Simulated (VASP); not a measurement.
# CdO: single point with PBE

Crystal: CdO.

```
CELL_PARAMETERS angstrom
3.64389 0.00000 0.00000
-1.82195 3.15571 0.00000
0.00000 0.00000 5.72849
ATOMIC_POSITIONS crystal
Cd 0.33333 0.66667 0.99866
Cd 0.66667 0.33333 0.49866
O 0.33333 0.66667 0.38624
O 0.66667 0.33333 0.88624
```

Measurements of this composition are mostly on another form, of space group No. 225.

```json
{
 "Program": "VASP 6.6.1",
 "Task": "single point",
 "Functional": "PBE",
 "Potentials or basis": "VASP PAW PBE potentials, release 64 (Cd, O)",
 "Cutoff": "520 eV",
 "k mesh": "8 × 8 × 5",
 "Occupations": "fermi-dirac, width 0.05 eV",
 "Spin": "no spin polarisation"
}
```

```
Pressure               : 3.8 GPa
Largest force          : 0.010 eV/Å
Band gap on the k mesh : none (metal or under the smearing width)
```

Forces on the atoms (eV/Å):
```
Cd   0.000  0.000 -0.010
Cd   0.000  0.000 -0.010
O    0.000  0.000  0.010
O    0.000  0.000  0.010
```

Stress tensor (GPa, compression positive):
```
3.81 0.00 0.00
0.00 3.81 0.00
0.00 0.00 3.67
```

Levels at points of the mesh, in eV from the Fermi level:
```
           k point  band 15  band 16  band 17  band 18  band 19  band 20  band 21  band 22
(0.00, 0.00, 0.00)    -0.71    -0.29    -0.16    -0.08    -0.08     3.96     6.61    11.60
(0.50, 0.00, 0.00)    -2.34    -1.90    -1.05    -0.82     4.29     5.65     7.01     7.03
```

Wall time 66 s on 1 thread of Intel(R) Xeon(R) Platinum 8488C (Sapphire Rapids), on a shared host, peak memory 0.2 GiB.
